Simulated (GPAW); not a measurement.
## Cu3Pt: relaxation of cell and atoms with PBEsol+D3

Crystal: Cu3Pt.

```xyz
4
Lattice="3.7100 0.0000 0.0000 0.0000 3.7100 0.0000 0.0000 0.0000 3.7100" Properties=species:S:1:pos:R:3 pbc="T T T"
Pt    0.0000    0.0000    0.0000
Cu    1.8550    1.8550    0.0000
Cu    1.8550    0.0000    1.8550
Cu    0.0000    1.8550    1.8550
```

```
Program             : GPAW 26.7.0
Task                : relaxation of cell and atoms
Functional          : PBEsol
Dispersion          : D3
Potentials or basis : PAW data sets generated in the run's folder for this functional
Cutoff              : 600 eV
Basis               : pw
k mesh              : 7 × 7 × 7
Occupations         : fermi-dirac, width 0.05 eV
Spin                : no spin polarisation
Maxiter             : 150
Optimizer           : BFGS
Fmax                : 0.02 eV/Å
Max steps           : 60
Convergence         : density=1e-05 forces=0.0001
```

```yaml
Relaxed_volume: 12.02 Å³/atom
Relaxed_cell: a = 3.636 Å, b = 3.636 Å, c = 3.636 Å, α = 90.00°, β = 90.00°, γ = 90.00°
Space_group_after_relaxing_to_0.05_Å: Pm-3m (No. 221)
Energy_gained_by_relaxing: 26.3 meV/atom
Ionic_steps: 4
Pressure_after_relaxing: -0.1 GPa
Band_gap_on_the_k_mesh: none (metal or under the smearing width)
Dispersion_energy_per_atom: -0.526 eV
```

The path:
```
step  energy change (eV)  largest force (eV/Å)  pressure (GPa)  volume (Å³)
   1              0.0000                0.0000          -10.86        51.06
   2             -0.0294                0.0000           -9.42        50.59
   3             -0.1041                0.0000            1.11        47.80
   4             -0.1052                0.0000           -0.09        48.07
```

Final structure:
```
CELL_PARAMETERS angstrom
3.63609 0.00000 0.00000
0.00000 3.63609 0.00000
0.00000 0.00000 3.63609
ATOMIC_POSITIONS crystal
Pt 0.00000 0.00000 0.00000
Cu 0.50000 0.50000 0.00000
Cu 0.50000 0.00000 0.50000
Cu 0.00000 0.50000 0.50000
```

Levels at points of the mesh, in eV from the Fermi level:
```tsv
k point	band 21	band 22	band 23	band 24	band 25	band 26	band 27	band 28
(0.00, 0.00, 0.00)	-0.70	-0.09	-0.09	-0.09	1.78	1.78	1.78	7.59
```

Run time: 2.1 min on 1 thread of AMD EPYC 7R43 64-Core Processor (Zen 3) (shared host), peak memory 0.25 GiB.

Caveat: with these Cu and Au data sets, volumes or pressures lay over 1.5 % or 2 GPa off other programs in two to four cells of ten; the real-space grid changes only in steps as the cell moves; pairwise dispersion overbinds metals, which lowers pressure and volume. The run has no spin-orbit coupling, so splittings on Pt are missing.
